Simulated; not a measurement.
**Yb2S3 (database structure): how the settings move a single-point run**

How sensitive is a single-point run of Yb2S3 (database structure) to its settings? A reference run comes first, then four runs with altered input.

Computed with an electronic-structure code (reference: DFT PBE, plane waves, PAW, scalar-relativistic, no spin polarisation, unless a step's input says otherwise).

**1. The system as given**

Symmetry: R-3c, No. 167, trigonal system. Conventional cell: a = 6.731 Å, b = 6.731 Å, c = 18.168 Å, α = 90.00°, β = 90.00°, γ = 120.00°. S (site symmetry 2) has 4 Yb at 2.66 to 2.72 Å as nearest neighbours. Yb (site symmetry 3) has 6 S at 2.66 to 2.72 Å as nearest neighbours.

As a file:

```
S Yb
1.0
     3.14793   -5.94918    0.00000
     0.00000    3.80743   -5.55028
     4.04762    5.94918    0.00000
S Yb
6 4
Direct
  0.55000 0.75000 0.75000
  0.25000 0.05000 0.75000
  0.95000 0.45000 0.75000
  0.45000 0.25000 0.25000
  0.75000 0.95000 0.25000
  0.05000 0.55000 0.25000
  0.35000 0.65000 0.05000
  0.15000 0.85000 0.45000
  0.65000 0.35000 0.95000
  0.85000 0.15000 0.55000
```

**2. Baseline**

Contents of input.yaml:

```yaml
crystal:
  lattice:
    - [3.147933, -5.949178, 0.0]
    - [0.0, 3.807429, -5.550282]
    - [4.047615, 5.949178, 0.0]
  atoms:
    - { symbol: S, position: [0.55, 0.75, 0.75] }
    - { symbol: S, position: [0.25, 0.05, 0.75] }
    - { symbol: S, position: [0.95, 0.45, 0.75] }
    - { symbol: S, position: [0.45, 0.25, 0.25] }
    - { symbol: S, position: [0.75, 0.95, 0.25] }
    - { symbol: S, position: [0.05, 0.55, 0.25] }
    - { symbol: Yb, position: [0.35, 0.65, 0.05] }
    - { symbol: Yb, position: [0.15, 0.85, 0.45] }
    - { symbol: Yb, position: [0.65, 0.35, 0.95] }
    - { symbol: Yb, position: [0.85, 0.15, 0.55] }
  symmetry: { tolerance: 0.0003 }
kpoints:
  mp_grid: { grid: [3, 3, 3], shift: [0, 0, 0] }
magnetization:
  spin_polarized: false
scf:
  occupations: { method: fermi_dirac }
hamiltonian:
  pseudopotentials: { kind: paw }
  xc: pbe
basis:
  ecutwfc: 420
output:
  forces: true
  stress: true
  eigenvalues: true
```

Started as:

```
$ dft run input.yaml --threads 1 --pin off --max-ram 2560MiB --backend cpu --events-out ev --progress --plain --runs-dir out
```

Log, cut to the lines that bear on the results:

```text
Warning: crystal.lattice misses the space group found at crystal.symmetry.tolerance 3.0e-4 in a digit that the deck types, which is why this is a warning: making the lattice exact moves one of its numbers by a whole unit of that number's last typed decimal, or more. The operation that it [...]
Warning: RAYON_NUM_THREADS=1 ignored (pool sized by the plan → 1); use --threads N
[...]
Pseudopotentials: kind: paw
Pseudopotential: S, paw, valence charge 6, recommended cutoff 420 eV (normal), S.paw
Pseudopotential: Yb, paw, valence charge 24, recommended cutoff 420 eV (normal), Yb.paw
Functional definition: PBE
[...]
Crystal: 10 atoms, lattice volume = 237.594 Å³
Basis set: ecut = 420 eV, 4629 PW (Γ), exchange–correlation on 90×90×100 points (8 copies of the dense FFT grid, shifted against one another)
Bands: 80, of which v1, the nominal top of the filled ones, is band 66 counted from 1 (65 counted from 0)
Symmetry: 12 space group operations
Space group: R-3c (ITA 167), of the structure as read, at distance tolerance 1.9e-3 Å
k-points: 6 of 27
[...]
SCF iter   1: F=—  HF=-60608.894059 eV  |F-HF|=—  |Δ(HF+E_count)|=         —  Δρ=5.35e-3  dr2=6.89e-2  ethr=1.77e-3  ⟨swp⟩=7.2  Hψ=2084  notcnv=0  defer=20
[...]
SCF iter   8: F=-60608.886865 eV  HF=-60608.886865 eV  |F-HF|=9.69e-8  |Δ(HF+E_count)|=   2.82e-8  Δρ=5.96e-6  dr2=8.57e-8  ethr=7.58e-11  ⟨swp⟩=12.8  Hψ=2913  notcnv=0
[...]
SCF converged after 8 iterations
Free energy (F): -60608.886865 eV
[...]
E sigma→0 (E₀):  -60608.529027 eV
Entropy (-TS):   -0.715677 eV (-71.568 meV/atom)
Fermi energy:    8.146230 eV
[...]
--- Forces (eV/Å), atoms counted from 1 ---
  atom   1  S      0.02948424    -0.05572133     0.00000002
  atom   2  S     -0.00000000     0.03566125    -0.05198521
  atom   3  S     -0.02948424     0.02006008     0.05198519
  atom   4  S     -0.02948424     0.05572133    -0.00000002
  atom   5  S      0.00000000    -0.03566125     0.05198521
  atom   6  S      0.02948424    -0.02006008    -0.05198519
  atom   7  Yb    -0.07033874    -0.03721887    -0.02553171
  atom   8  Yb     0.07033874     0.03721887     0.02553171
[...]
--- Stress (GPa, compression-positive) ---
        2.991527      -0.300971      -0.206463
       -0.300971       3.401067      -0.109247
       -0.206463      -0.109247       3.485380
  P = ⅓ Tr σ = 3.2927 GPa (32.927 kbar)
--- Band table (eV; the first three rows and the last of 6) ---
[...]
```

It took 6.7 s on 1 thread of Arm Neoverse V2, shared host; peak memory 0.49 GiB.

**3. Changing settings: ecutwfc 600 eV**

input.yaml: that of step 2 with these lines changed.

```diff
@@ -27,3 +27,3 @@
 basis:
-  ecutwfc: 420
+  ecutwfc: "600 eV"
 output:
```

Started as:

```
$ dft run input.yaml --threads 1 --pin off --max-ram 2560MiB --backend cpu --events-out ev --progress --plain --runs-dir out
```

Log, cut to the lines that bear on the results:

```text
Warning: crystal.lattice misses the space group found at crystal.symmetry.tolerance 3.0e-4 in a digit that the deck types, which is why this is a warning: making the lattice exact moves one of its numbers by a whole unit of that number's last typed decimal, or more. The operation that it [...]
Warning: RAYON_NUM_THREADS=1 ignored (pool sized by the plan → 1); use --threads N
[...]
[... 4 set-up lines as earlier in the session ...]
[...]
Crystal: 10 atoms, lattice volume = 237.594 Å³
Basis set: ecut = 600 eV, 7951 PW (Γ), exchange–correlation on 108×108×120 points (8 copies of the dense FFT grid, shifted against one another)
Bands: 80, of which v1, the nominal top of the filled ones, is band 66 counted from 1 (65 counted from 0)
[... 2 set-up lines as earlier in the session ...]
k-points: 6 of 27
[...]
SCF iter  11: F=-60608.891371 eV  HF=-60608.891371 eV  |F-HF|=2.15e-8  |Δ(HF+E_count)|=   2.08e-8  Δρ=3.86e-6  dr2=2.43e-8  ethr=7.58e-11  ⟨swp⟩=10.7  Hψ=2272  notcnv=0
[...]
SCF converged after 11 iterations
Free energy (F): -60608.891371 eV
[...]
E sigma→0 (E₀):  -60608.533583 eV
Entropy (-TS):   -0.715577 eV (-71.558 meV/atom)
Fermi energy:    8.145850 eV
[...]
--- Forces (eV/Å), atoms counted from 1 ---
  atom   1  S      0.02941737    -0.05559495     0.00000002
  atom   2  S     -0.00000000     0.03558037    -0.05186731
  atom   3  S     -0.02941737     0.02001458     0.05186729
  atom   4  S     -0.02941737     0.05559495    -0.00000002
  atom   5  S      0.00000000    -0.03558037     0.05186731
  atom   6  S      0.02941737    -0.02001458    -0.05186729
  atom   7  Yb    -0.07038129    -0.03724139    -0.02554716
  atom   8  Yb     0.07038129     0.03724139     0.02554716
[...]
--- Stress (GPa, compression-positive) ---
        2.990130      -0.301163      -0.206595
       -0.301163       3.399932      -0.109317
       -0.206595      -0.109317       3.484299
  P = ⅓ Tr σ = 3.2915 GPa (32.915 kbar)
--- Band table (eV; the first three rows and the last of 6) ---
[...]
```

Run time: 12 s. Hardware: 1 thread of Arm Neoverse V2, shared host; peak memory 0.66 GiB.

Changing the cutoff hardly moves the energy: -0.5 meV/atom. Cost: 11 SCF cycles against 8, 12 s against 6.7 s.

**4. The same system, input altered**

input.yaml: that of step 2 with these lines changed.

```diff
@@ -23,2 +23,3 @@
   occupations: { method: fermi_dirac }
+  eigensolver: { kind: davidson }
 hamiltonian:
@@ -32 +33,2 @@
   eigenvalues: true
+total_charge: 1
```

Started as:

```
$ dft run input.yaml --threads 1 --pin off --max-ram 2560MiB --backend cpu --events-out ev --progress --plain --runs-dir out
```

Log, cut to the lines that bear on the results:

```text
Warning: crystal.lattice misses the space group found at crystal.symmetry.tolerance 3.0e-4 in a digit that the deck types, which is why this is a warning: making the lattice exact moves one of its numbers by a whole unit of that number's last typed decimal, or more. The operation that it [...]
Warning: RAYON_NUM_THREADS=1 ignored (pool sized by the plan → 1); use --threads N
[...]
[... 4 set-up lines as earlier in the session ...]
[...]
Crystal: 10 atoms, lattice volume = 237.594 Å³
Basis set: ecut = 420 eV, 4629 PW (Γ), exchange–correlation on 90×90×100 points (8 copies of the dense FFT grid, shifted against one another)
Bands: 79, of which v1, the nominal top of the filled ones, is band 66 counted from 1 (65 counted from 0)
[... 2 set-up lines as earlier in the session ...]
k-points: 6 of 27
[...]
SCF iter  17: F=-60616.918761 eV  HF=-60616.918761 eV  |F-HF|=8.73e-10  |Δ(HF+E_count)|=   1.33e-8  Δρ=9.68e-7  dr2=1.93e-9  ethr=2.01e-11  ⟨swp⟩=5.0  Hψ=1263  notcnv=0
[...]
SCF converged after 17 iterations
Free energy (F): -60616.918761 eV
[...]
E sigma→0 (E₀):  -60616.556220 eV
Entropy (-TS):   -0.725081 eV (-72.508 meV/atom)
Fermi energy:    7.924917 eV
[...]
--- Forces (eV/Å), atoms counted from 1 ---
  atom   1  S     -0.01522188     0.02876735    -0.00000001
  atom   2  S     -0.00000000    -0.01841090     0.02683850
  atom   3  S      0.01522188    -0.01035645    -0.02683849
  atom   4  S      0.01522188    -0.02876735     0.00000001
  atom   5  S      0.00000000     0.01841090    -0.02683850
  atom   6  S     -0.01522188     0.01035645     0.02683849
  atom   7  Yb    -0.03601955    -0.01905930    -0.01307446
  atom   8  Yb     0.03601955     0.01905930     0.01307446
[...]
--- Stress (GPa, compression-positive) ---
        4.044483      -0.358382      -0.245846
       -0.358382       4.532144      -0.130086
       -0.245846      -0.130086       4.632540
  P = ⅓ Tr σ = 4.4031 GPa (44.031 kbar)
--- Band table (eV; the first three rows and the last of 6) ---
[...]
```

It took 17 s on 1 thread of Arm Neoverse V2, shared host; peak memory 0.51 GiB.

**5. Can this result be trusted?**

The run converged and reported no error, with warnings (structure snapped to symmetry). Its log warns: «crystal.lattice misses the space group found at crystal.symmetry.tolerance 3.0e-4 in a digit that the deck types ...»

Look at the input: total_charge is 1. With this charge the calculation describes a differently charged system.

The way back: delete total_charge (the default then holds).

A change of charge puts the total energy on another scale; the pressure goes from 3.3 to 4.4 GPa and the largest force goes from 0.08 to 0.04 eV/Å. A charged periodic cell is neutralised by a uniform background, so its energy and pressure also depend on the cell's size. Cost: 17 SCF cycles against 8, 17 s against 6.7 s.

**6. A further run, with the input changed**

input.yaml: that of step 2 with these lines changed.

```diff
@@ -23,2 +23,4 @@
   occupations: { method: fermi_dirac }
+  lower_state_search: "off"
+  eigensolver: { kind: davidson }
 hamiltonian:
@@ -28,2 +30,3 @@
   ecutwfc: 420
+  precision: f64
 output:
@@ -32 +35,2 @@
   eigenvalues: true
+total_charge: 1
```

Started as:

```
$ dft run input.yaml --threads 1 --pin off --max-ram 2560MiB --backend cpu --events-out ev --progress --plain --runs-dir out
```

Log, cut to the lines that bear on the results:

```text
Warning: crystal.lattice misses the space group found at crystal.symmetry.tolerance 3.0e-4 in a digit that the deck types, which is why this is a warning: making the lattice exact moves one of its numbers by a whole unit of that number's last typed decimal, or more. The operation that it [...]
Warning: RAYON_NUM_THREADS=1 ignored (pool sized by the plan → 1); use --threads N
[...]
[... 4 set-up lines as earlier in the session ...]
[...]
Crystal: 10 atoms, lattice volume = 237.594 Å³
Basis set: ecut = 420 eV, 4629 PW (Γ), exchange–correlation on 90×90×100 points (8 copies of the dense FFT grid, shifted against one another)
Bands: 79, of which v1, the nominal top of the filled ones, is band 66 counted from 1 (65 counted from 0)
[... 2 set-up lines as earlier in the session ...]
k-points: 6 of 27
[...]
SCF iter  17: F=-60616.918761 eV  HF=-60616.918761 eV  |F-HF|=7.71e-10  |Δ(HF+E_count)|=   1.32e-8  Δρ=9.41e-7  dr2=1.84e-9  ethr=1.99e-11  ⟨swp⟩=5.0  Hψ=1263  notcnv=0
[...]
SCF converged after 17 iterations
Free energy (F): -60616.918761 eV
[...]
E sigma→0 (E₀):  -60616.556220 eV
Entropy (-TS):   -0.725081 eV (-72.508 meV/atom)
Fermi energy:    7.924918 eV
[...]
--- Forces (eV/Å), atoms counted from 1 ---
  atom   1  S     -0.01522190     0.02876738    -0.00000001
  atom   2  S     -0.00000000    -0.01841091     0.02683852
  atom   3  S      0.01522190    -0.01035646    -0.02683851
  atom   4  S      0.01522190    -0.02876738     0.00000001
  atom   5  S      0.00000000     0.01841091    -0.02683852
  atom   6  S     -0.01522190     0.01035646     0.02683851
  atom   7  Yb    -0.03601960    -0.01905932    -0.01307448
  atom   8  Yb     0.03601960     0.01905932     0.01307448
[...]
--- Stress (GPa, compression-positive) ---
        4.044457      -0.358382      -0.245846
       -0.358382       4.532118      -0.130086
       -0.245846      -0.130086       4.632514
  P = ⅓ Tr σ = 4.4030 GPa (44.030 kbar)
--- Band table (eV; the first three rows and the last of 6) ---
[...]
```

Wall time 20 s (1 thread of Arm Neoverse V2, shared host); peak memory 0.5 GiB.

**7. A look at that input**

This run ends as converged, with warnings (structure snapped to symmetry). Its log warns: «crystal.lattice misses the space group found at crystal.symmetry.tolerance 3.0e-4 in a digit that the deck types ...»

The suspect setting: total_charge is 1. With this charge the calculation describes a differently charged system.

The way back: delete total_charge (the default then holds).

A change of charge puts the total energy on another scale; the pressure goes from 3.3 to 4.4 GPa and the largest force goes from 0.08 to 0.04 eV/Å. The search for lower states changed too. Cost: 17 SCF cycles against 8, 20 s against 6.7 s.

**8. A run with other settings**

input.yaml: that of step 2 with these lines changed.

```diff
@@ -23,2 +23,3 @@
   occupations: { method: fermi_dirac }
+  max_iter: 75
 hamiltonian:
@@ -27,3 +28,3 @@
 basis:
-  ecutwfc: 420
+  ecutwfc: "400 K"
 output:
```

Started as:

```
$ dft run input.yaml --threads 1 --pin off --max-ram 2560MiB --backend cpu --events-out ev --progress --plain --runs-dir out
```

Log:

```text
Error: inconsistent input (basis.ecutwfc, kpoints): the smallest per-k basis holds n_pw = 0 plane waves (k-point 1, counted from 0 among those solved) but the deck needs at least 67 band(s) per channel, and no run solves more bands than the smallest per-k basis has plane waves; raise basis.ecutwfc until the smallest per-k basis, which caps the automatic band count, holds at least 67 plane waves
```

It took 0.05 s on 1 thread of Arm Neoverse V2, shared host; peak memory 0.09 GiB.

**9. Diagnosis**

Nothing was computed: the input was turned down at the start. Its message: «inconsistent input (basis.ecutwfc, kpoints): the smallest per-k basis holds n_pw = 0 plane waves (k-point 1, counted from 0 among those solved) but the deck needs at least 67 band(s) per channel ...»

In the input, basis.ecutwfc is 400 K. The trouble is the unit typed with the number. At this value the smallest basis holds 0 plane waves, fewer than the 67 bands to be solved.

Remedy: set basis.ecutwfc to 420.

**10. All runs together**

| run | ending | energy change | pressure (GPa) | gap (eV) | force (eV/Å) | cycles | time |
| --- | --- | --- | --- | --- | --- | --- | --- |
| reference | converged | 0 | 3.3 | 0.00 | 0.08 | 8 | 6.7 s |
| 1: ecutwfc 600 eV | converged | -0.5 meV/atom | 3.3 | 0.00 | 0.08 | 11 | 12 s |
| 2: eigensolver.kind davidson, total_charge 1 | converged | not comparable | 4.4 | 0.00 | 0.04 | 17 | 17 s |
| 3: lower_state_search off, eigensolver.kind davidson, basis.precision f64, total_charge 1 | converged | not comparable | 4.4 | 0.00 | 0.04 | 17 | 20 s |
| 4: ecutwfc 400 K | refused | - | - | - | - | - | 0.05 s |

Residual by cycle in the longest SCF loop of each run; runs are numbered as in the table. The quantity is the density residual dr2, in eV.

| cycle | reference | run 1 | run 2 | run 3 |
| --- | --- | --- | --- | --- |
| 1 | 0.0689 | 0.069 | 29.7 | 29.7 |
| 2 | 0.0225 | 0.0264 | 323 | 323 |
| 4 | 0.00279 | 0.018 | 1.02 | 1.02 |
| 5 | 7.4e-4 | 0.00954 | 0.132 | 0.132 |
| 7 | 2.7e-7 | 1.3e-4 | 0.015 | 0.015 |
| 8 | 8.6e-8 | 4.7e-6 | 0.00625 | 0.00625 |
| 10 | - | 3.3e-7 | 0.0355 | 0.0355 |
| 11 | - | 2.4e-8 | 0.0196 | 0.0196 |
| 13 | - | - | 6.3e-6 | 6.2e-6 |
| 14 | - | - | 3.8e-6 | 3.8e-6 |
| 16 | - | - | 3.4e-7 | 3.4e-7 |
| 17 | - | - | 1.9e-9 | 1.8e-9 |

What this shows: «ecutwfc 600 eV» moves the energy by -0.5 meV/atom. 1 of the 4 altered inputs did not end normally.

The reference has limits of its own: it has no spin polarisation, so a magnetic state may lie lower; its f shells have neither a U nor exact exchange and are poorly placed; its mesh is coarse for a cell with so small a gap or none.
